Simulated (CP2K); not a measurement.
Here is a CP2K 2026.2 calculation.

Contents of tap_bands.inp:

```
&GLOBAL
  PROJECT tap_bands
  RUN_TYPE ENERGY_FORCE
  PRINT_LEVEL LOW
&END GLOBAL
&FORCE_EVAL
  METHOD QS
  STRESS_TENSOR ANALYTICAL
  &DFT
    BASIS_SET_FILE_NAME BASIS_MOLOPT_UZH
    POTENTIAL_FILE_NAME POTENTIAL_UZH
    &MGRID
      CUTOFF 675
      REL_CUTOFF 60
      NGRIDS 5
    &END MGRID
    &QS
      METHOD GPW
      EPS_DEFAULT 1.0E-9
    &END QS
    &KPOINTS
      SCHEME MONKHORST-PACK 11 11 11
      GAMMA_CENTERED T
      SYMMETRY T
      SYMMETRY_BACKEND SPGLIB
    &END KPOINTS
    &SCF
      SCF_GUESS ATOMIC
      EPS_SCF 1.0E-6
      MAX_SCF 100
      ADDED_MOS 20
      CHOLESKY OFF
      EPS_EIGVAL 1.0E-7
      &DIAGONALIZATION ON
        ALGORITHM STANDARD
      &END DIAGONALIZATION
      &MIXING ON
        METHOD BROYDEN_MIXING
        ALPHA 0.4
        BETA 1.5
        NBUFFER 8
      &END MIXING
      &SMEAR ON
        METHOD FERMI_DIRAC
        ELECTRONIC_TEMPERATURE [K] 580.226
      &END SMEAR
    &END SCF
    &XC
      &XC_FUNCTIONAL
        &MGGA_X_R2SCAN
        &END MGGA_X_R2SCAN
        &MGGA_C_R2SCAN
        &END MGGA_C_R2SCAN
      &END XC_FUNCTIONAL
    &END XC
    &PRINT
      &KPOINTS ON
      &END KPOINTS
      &MULLIKEN ON
      &END MULLIKEN
      &MO ON
        ENERGIES T
        OCCUPATION_NUMBERS T
        &EACH
          QS_SCF 0
        &END EACH
        ADD_LAST NUMERIC
      &END MO
      &BAND_STRUCTURE
        FILE_NAME bands.bs
        ADDED_MOS 4
        &KPOINT_SET
          UNITS B_VECTOR
          NPOINTS 10
          SPECIAL_POINT GAMMA 0.00000000 0.00000000 0.00000000
          SPECIAL_POINT X -0.50000000 0.50000000 0.00000000
          SPECIAL_POINT Y -0.50000000 0.50000000 -0.04252431
          SPECIAL_POINT S -0.27126215 0.27126215 -0.27126215
          SPECIAL_POINT GAMMA 0.00000000 0.00000000 0.00000000
          SPECIAL_POINT Z 0.50000000 0.50000000 -0.50000000
          SPECIAL_POINT S1 0.27126215 0.72873785 -0.72873785
          SPECIAL_POINT N 0.00000000 0.50000000 -0.50000000
          SPECIAL_POINT P -0.25000000 0.75000000 -0.25000000
          SPECIAL_POINT Y1 0.04252431 0.95747569 -0.50000000
          SPECIAL_POINT Z 0.50000000 0.50000000 -0.50000000
        &END KPOINT_SET
        &KPOINT_SET
          UNITS B_VECTOR
          NPOINTS 10
          SPECIAL_POINT X -0.50000000 0.50000000 0.00000000
          SPECIAL_POINT P -0.25000000 0.75000000 -0.25000000
        &END KPOINT_SET
      &END BAND_STRUCTURE
    &END PRINT
  &END DFT
  &SUBSYS
    &CELL
      ABC 6.1665023030 6.1665023030 6.1665023030
      ALPHA_BETA_GAMMA 148.7188640209 148.7188640209 44.8252888980
      PERIODIC XYZ
    &END CELL
    &COORD
      SCALED
      Ta  0.7495844200 0.7495844200 0.0000000000
      Ta  0.4995844200 0.9995844200 0.5000000000
      P   0.1664175700 0.1664175700 0.0000000000
      P   0.9164175700 0.4164175700 0.5000000000
    &END COORD
    &KIND Ta
      BASIS_SET TZVP-MOLOPT-SCAN-GTH-q13
      POTENTIAL GTH-SCAN-q13
    &END KIND
    &KIND P
      BASIS_SET TZVP-MOLOPT-SCAN-GTH-q5
      POTENTIAL GTH-SCAN-q5
    &END KIND
    &PRINT
      &ATOMIC_COORDINATES ON
      &END ATOMIC_COORDINATES
      &CELL ON
      &END CELL
      &SYMMETRY ON
      &END SYMMETRY
    &END PRINT
  &END SUBSYS
  &PRINT
    &FORCES ON
    &END FORCES
    &STRESS_TENSOR ON
    &END STRESS_TENSOR
  &END PRINT
&END FORCE_EVAL
```

Potentials or basis: POTENTIAL_UZH Ta GTH-SCAN-q13, P GTH-SCAN-q5; TZVP-MOLOPT-SCAN-GTH basis.

Launch:

```bash
$ OMP_NUM_THREADS=1 mpirun -n 4 cp2k.psmp -i tap_bands.inp -o tap_bands.out
```

Task: Predict the pressure.

Result: -2.2 GPa.

Task: Predict the band gap on the k mesh.

Result: None (metal or under the smearing width).

Task: Estimate the Mulliken charges.

Result: Ta +0.26; P -0.26 e.

Task: Estimate the largest force.

Result: 0.004 eV/Å.

Levels at the corners of the path, in eV from the Fermi level:
```
point  band 16  band 17  band 18  band 19  band 20  band 21
    Γ    -2.05    -1.74    -1.74     1.11     2.10     2.77
    X    -3.45    -1.01    -1.01     3.64     3.64     3.83
    Y    -3.42    -1.03    -1.03     3.38     3.38     3.75
    S    -2.70    -1.90    -0.10     0.02     2.07     2.67
    Γ    -2.05    -1.74    -1.74     1.11     2.10     2.77
    Z    -3.12    -1.02    -1.02     1.57     1.57     2.96
   S1    -2.70    -1.90    -0.10     0.02     2.07     2.67
    N    -2.52    -1.78    -0.34     0.17     1.62     2.75
    P    -3.48    -1.00    -1.00     3.65     3.65     3.84
   Y1    -3.42    -1.03    -1.03     3.38     3.38     3.75
    Z    -3.12    -1.02    -1.02     1.57     1.57     2.96
    X    -3.45    -1.01    -1.01     3.64     3.64     3.83
    P    -3.48    -1.00    -1.00     3.65     3.65     3.84
```

Caveat: spin-orbit coupling is left out, which moves the levels of the heavy elements; the basis of atomic orbitals isn't converged, which shifts pressures, moduli and gaps.

The r2SCAN band structure behind this (4 atoms in its input) took 2.3 min of wall time on 4 MPI ranks of Arm Neoverse V1. The host was shared with other jobs, which can slow a run.
